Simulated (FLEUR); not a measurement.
# TiPd (Pm-3m) in FLEUR: notebook

One crystal, TiPd, is run at these levels: PBE; tasks: single point.

All numbers are computed with FLEUR MaX-R8.1 (later development tree); they aren't measurements. Logs are shortened: lines on timing, memory, paths and dates and some standing lists are left out, and cuts for length are marked.

## 1. The structure

Symmetry: Pm-3m, No. 221, cubic system. The conventional cell has a = 3.180 Å, b = 3.180 Å, c = 3.180 Å, α = 90.00°, β = 90.00°, γ = 90.00°. Around Pd (site symmetry m-3m) lie 8 Ti at 2.75 Å. Ti (site symmetry m-3m) is surrounded by 8 Pd at 2.75 Å.

## 2. Single point, PBE

File inp.xml:

```xml
<?xml version="1.0" encoding="UTF-8" standalone="no"?>
<fleurInput fleurInputVersion="0.39">
   <comment>
      TiPd                                                                                                
   </comment>
   <calculationSetup>
      <cutoffs Kmax="4.56" Gmax="14.1" GmaxXC="14.1" numbands="0"/>
      <scfLoop itmax="60" minDistance="0.00001" maxIterBroyd="15" imix="Anderson" alpha="0.05" precondParam="0.0" spinf="2.0" sdNocoIR="T"/>
      <coreElectrons ctail="T" frcor="F" kcrel="0" coretail_lmax="0"/>
      <xcFunctional name="pbe" relativisticCorrections="F"/>
      <magnetism jspins="1"/>
      <soc l_soc="F" theta="0.0" phi="0.0" spav="F"/>
      <expertModes spex="0" secvar="F"/>
      <geometryOptimization l_f="T" forcealpha="1.0" forcemix="BFGS" epsdisp="0.0005" epsforce="0.0002"/>
      <ldaU l_linMix="F" mixParam="0.05" spinf="1.0"/>
   </calculationSetup>
   <cell>
      <bzIntegration valenceElectrons="30.0" mode="hist" fermiSmearingEnergy="0.00183747">
         <kPointListSelection listName="default-1"/>
         <!-- k-points included here -->
         <xi:include xmlns:xi="http://www.w3.org/2001/XInclude" href="kpts.xml"> </xi:include>
      </bzIntegration>
      <!-- symmetry operations included here -->
      <xi:include xmlns:xi="http://www.w3.org/2001/XInclude" href="sym.xml"> </xi:include>
      <bulkLattice scale="1.0">
         <bravaisMatrix>
            <row-1>    6.0093290762280001     0.0000000000000000     0.0000000000000000</row-1>
            <row-2>    0.0000000000000000     6.0093290762280001     0.0000000000000000</row-2>
            <row-3>    0.0000000000000000     0.0000000000000000     6.0093290762280001</row-3>
         </bravaisMatrix>
      </bulkLattice>
   </cell>
   <atomSpecies>
      <species name="Palladium (Pd)" element="Pd" atomicNumber="46">
         <mtSphere radius="2.53" gridPoints="863" logIncrement="0.015"/>
         <atomicCutoffs lmax="10" lnonsphr="10"/>
         <electronConfig flipSpins="F">
            <coreConfig>(1s1/2) (2s1/2) (2p1/2) (2p3/2) (3s1/2) (3p1/2) (3p3/2) (3d3/2) (3d5/2)</coreConfig>
            <valenceConfig>(4s1/2) (4p1/2) (4p3/2) (5s1/2) (4d3/2) (4d5/2)</valenceConfig>
            <stateOccupation state="(5s1/2)" spinUp="0.500000" spinDown="0.500000"/>
            <stateOccupation state="(4d3/2)" spinUp="1.800000" spinDown="1.800000"/>
            <stateOccupation state="(4d5/2)" spinUp="2.700000" spinDown="2.700000"/>
         </electronConfig>
         <energyParameters s="5" p="5" d="4" f="4"/>
         <lo type="SCLO" l="0" n="4" eDeriv="0"/>
         <lo type="SCLO" l="1" n="4" eDeriv="0"/>
         <lo type="SCLO" l="1" n="4" eDeriv="1"/>
         <lo type="SCLO" l="2" n="4" eDeriv="2"/>
         <lo type="SCLO" l="3" n="4" eDeriv="2"/>
      </species>
      <species name="Titanium (Ti)" element="Ti" atomicNumber="22">
         <mtSphere radius="2.15" gridPoints="731" logIncrement="0.016"/>
         <atomicCutoffs lmax="9" lnonsphr="9"/>
         <electronConfig flipSpins="F">
            <coreConfig>(1s1/2) (2s1/2) (2p1/2) (2p3/2)</coreConfig>
            <valenceConfig>(3s1/2) (3p1/2) (3p3/2) (4s1/2) (3d3/2) (3d5/2)</valenceConfig>
            <stateOccupation state="(3d3/2)" spinUp="0.400000" spinDown="0.400000"/>
            <stateOccupation state="(3d5/2)" spinUp="0.600000" spinDown="0.600000"/>
         </electronConfig>
         <energyParameters s="4" p="4" d="3" f="4"/>
         <lo type="SCLO" l="0" n="3" eDeriv="0"/>
         <lo type="SCLO" l="1" n="3" eDeriv="0"/>
         <lo type="SCLO" l="1" n="3" eDeriv="1"/>
         <lo type="SCLO" l="2" n="3" eDeriv="2"/>
         <lo type="SCLO" l="3" n="4" eDeriv="2"/>
      </species>
   </atomSpecies>
   <atomGroups>
      <atomGroup species="Palladium (Pd)">
         <relPos label="                   1">.0000000000 .0000000000 .0000000000</relPos>
         <force calculate="T" relaxXYZ="TTT"/>
      </atomGroup>
      <atomGroup species="Titanium (Ti)">
         <relPos label="                   2">1.000/2.000 1.000/2.000 1.000/2.000</relPos>
         <force calculate="T" relaxXYZ="TTT"/>
      </atomGroup>
   </atomGroups>
   <output dos="F" band="F" slice="F">
      <checks vchk="F" cdinf="F"/>
      <bandDOS minEnergy="-.5*Htr" maxEnergy="0.5*Htr" sigma="0.015" storeEVData="T"/>
      <vacuumDOS vacdos="F" integ="F" star="F" nstars="0" locx1="0.0" locy1="0.0" locx2="0.0" locy2="0.0" nstm="0" tworkf="0.0"/>
      <unfoldingBand unfoldBand="F" supercellX="1" supercellY="1" supercellZ="1"/>
      <plotting iplot="0" polar="F">
         <plot TwoD="T" vec1="  1.0  0.0  0.0" vec2="  0.0  1.0  0.0" vec3="  0.0  0.0  1.0" zero="  0.0  0.0  0.0" file="plot"/>
      </plotting>
      <chargeDensitySlicing numkpt="0" minEigenval="0.0" maxEigenval="0.0" nnne="0" pallst="F"/>
      <specialOutput eonly="F"/>
      <moessbauerParams electricFieldGradient="T" isomerShift="T" coreHyperfine="T" valenceHyperfine="T"/>
      <magneticCircularDichroism mcd="F" energyLo="-10.0" energyUp="0.0"/>
   </output>
  <!-- We include the file relax.xml here to enable relaxations (see documentation) -->
  <xi:include xmlns:xi="http://www.w3.org/2001/XInclude" href="relax.xml"> <xi:fallback/> </xi:include>
</fleurInput>
```

File crystal.txt:

```
TiPd
&input cartesian=F /
3.1800000000  0.0000000000  0.0000000000
0.0000000000  3.1800000000  0.0000000000
0.0000000000  0.0000000000  3.1800000000
1.8897261246
1.0 1.0 1.0

2
46 0.0000000000  0.0000000000  0.0000000000
22 0.5000000000  0.5000000000  0.5000000000

&kpt div1=8 div2=8 div3=8 gamma=T /
```

Potentials or basis: all-electron, FLAPW.

Started as:

```
inpgen -f crystal.txt -profile fastHighL
# inp.xml edited to the form shown
fleur_MPI
```

The log of the run:

```text
Welcome to FLEUR        (www.flapw.de)
      MaX-Release 8.1          (www.max-centre.eu)

 ========== k-point set info ==========
 Selected k-point list: default-1
 k-point list type: mesh
 8 x 8 x 8
 Number of k points: 35

 ------------Calculation Setup---------------------------
 Number of MPI-tasks      :            1
 Number of PE/node        :            1
 Number of OMP-threads    :            1
 Most efficient MPI parallelization for:
           1           5           7          35
 Additional eigenvalue parallelization possible
 Number of basis functions:          435
 Approximate size of matrices (H+S) per k-point:         0.003 GB
 --------------------------------------------------------
 Iteration:     1   Distance:      15.78665155 me/bohr^3
 Iteration:     2   Distance:      11.89525471 me/bohr^3
 Iteration:     3   Distance:       6.35832806 me/bohr^3
 Iteration:     4   Distance:       3.75335908 me/bohr^3
 Iteration:     5   Distance:       5.89368130 me/bohr^3
 Iteration:     6   Distance:       3.06856715 me/bohr^3
 Iteration:     7   Distance:       0.60131932 me/bohr^3
 Iteration:     8   Distance:       0.68475685 me/bohr^3
 Iteration:     9   Distance:       0.15932075 me/bohr^3
 Iteration:    10   Distance:       0.02159729 me/bohr^3
 Iteration:    11   Distance:       0.04537716 me/bohr^3
 Iteration:    12   Distance:       0.00284458 me/bohr^3
 Iteration:    13   Distance:       0.00397152 me/bohr^3
 Iteration:    14   Distance:       0.00016826 me/bohr^3
 Iteration:    15   Distance:       0.00017082 me/bohr^3
 Iteration:    16   Distance:       0.00012617 me/bohr^3
 Iteration:    17   Distance:       0.00008711 me/bohr^3
 Iteration:    18   Distance:       0.00004081 me/bohr^3
 Iteration:    19   Distance:       0.00000810 me/bohr^3

 ********************************************************************
 Run finished successfully
 Stop message:
   Structural relaxation: Done
 ********************************************************************
```

Wall time 61 s (1 thread of AMD EPYC 9R14 (Zen 4), shared host); peak memory 0.08 GiB.

Results:

- Free energy: -160571.7607 eV
- Band gap on the k mesh: none (metal or under the smearing width)
- Valence electrons inside the program's atomic spheres: Pd 17.05; Ti 9.75 (radii Pd 2.53, Ti 2.15 bohr)

Core levels (eV from the Fermi level):
```csv
atom,levels
1 Pd,"1s1/2 -24152.8, 2s1/2 -3525.7, 2p1/2 -3270.2, 2p3/2 -3110.8, 3s1/2 -635.7, 3p1/2 -534.9, 3p3/2 -507.1, 3d3/2 -328.7, 3d5/2 -323.2"
2 Ti,"1s1/2 -4863.0, 2s1/2 -531.9, 2p1/2 -443.1, 2p3/2 -437.3"
```

## 3. Single point, PBE (atoms moved at random, drawn with an rms of 0.05 Å)

inp.xml, as its differences from that of step 2:

```diff
@@ -34,3 +34,3 @@
       <species name="Palladium (Pd)" element="Pd" atomicNumber="46">
-         <mtSphere radius="2.53" gridPoints="863" logIncrement="0.015"/>
+         <mtSphere radius="2.53" gridPoints="847" logIncrement="0.015"/>
          <atomicCutoffs lmax="10" lnonsphr="10"/>
@@ -51,3 +51,3 @@
       <species name="Titanium (Ti)" element="Ti" atomicNumber="22">
-         <mtSphere radius="2.15" gridPoints="731" logIncrement="0.016"/>
+         <mtSphere radius="2.15" gridPoints="717" logIncrement="0.017"/>
          <atomicCutoffs lmax="9" lnonsphr="9"/>
@@ -69,3 +69,3 @@
       <atomGroup species="Palladium (Pd)">
-         <relPos label="                   1">.0000000000 .0000000000 .0000000000</relPos>
+         <relPos label="                   1">-.0124700000 .0034690000 .0022850000</relPos>
          <force calculate="T" relaxXYZ="TTT"/>
@@ -73,3 +73,3 @@
       <atomGroup species="Titanium (Ti)">
-         <relPos label="                   2">1.000/2.000 1.000/2.000 1.000/2.000</relPos>
+         <relPos label="                   2">-.4887230000 .4998440000 -.4990810000</relPos>
          <force calculate="T" relaxXYZ="TTT"/>
```

crystal.txt, as its differences from that of step 2:

```diff
@@ -9,4 +9,4 @@
 2
-46 0.0000000000  0.0000000000  0.0000000000
-22 0.5000000000  0.5000000000  0.5000000000
+46 -0.0124700000  0.0034690000  0.0022850000
+22 0.5112770000  0.4998440000  0.5009190000
```

Potentials or basis: all-electron, FLAPW.

Started as:

```
inpgen -f crystal.txt -profile fastHighL
# inp.xml edited to the form shown
fleur_MPI
```

Run time: 18 min. Hardware: 1 thread of AMD EPYC 9R14 (Zen 4), shared host; peak memory 0.23 GiB.

Results (log left out):

* Free energy: -160571.7516 eV
* Largest force: 0.239 eV/Å
* Band gap on the k mesh: none (metal or under the smearing width)
* Valence electrons inside the program's atomic spheres: Pd 17.05; Ti 9.75 (radii Pd 2.53, Ti 2.15 bohr)

Forces in eV/Å, atoms in the order of the input:
```
Pd   0.236 -0.036 -0.014
Ti  -0.236  0.036  0.014
```

Levels at points of the mesh, in eV from the Fermi level:
```tsv
k point	band 11	band 12	band 13	band 14	band 15	band 16	band 17	band 18	band 19	band 20
(0.00, 0.00, 0.00)	-5.05	-2.99	-2.97	-2.97	0.45	0.48	2.12	2.12	2.14	7.99
(0.00, 0.00, 0.50)	-3.43	-3.30	-3.29	-2.61	-0.78	-0.53	0.41	0.42	1.55	2.89
(0.00, 0.50, 0.00)	-3.43	-3.30	-3.29	-2.61	-0.78	-0.53	0.41	0.42	1.55	2.89
(0.00, 0.50, 0.50)	-3.89	-3.89	-1.91	-0.71	0.51	0.51	0.88	2.14	2.14	2.28
(0.50, 0.00, 0.00)	-3.43	-3.28	-3.28	-2.61	-0.79	-0.54	0.40	0.40	1.55	2.91
(0.50, 0.00, 0.50)	-3.90	-3.90	-1.91	-0.70	0.47	0.53	0.95	2.16	2.17	2.28
(0.50, 0.50, 0.00)	-3.91	-3.90	-1.91	-0.70	0.47	0.53	0.95	2.16	2.17	2.28
(0.50, 0.50, 0.50)	-4.32	-1.86	-1.86	-1.64	-1.63	-1.63	2.33	2.33	6.78	8.03
```

Core levels (eV from the Fermi level):
```
atom                                                                                                                             levels
1 Pd  1s1/2 -24152.8, 2s1/2 -3525.7, 2p1/2 -3270.2, 2p3/2 -3110.8, 3s1/2 -635.7, 3p1/2 -534.9, 3p3/2 -507.1, 3d3/2 -328.7, 3d5/2 -323.2
2 Ti                                                                            1s1/2 -4863.0, 2s1/2 -531.9, 2p1/2 -443.1, 2p3/2 -437.3
```
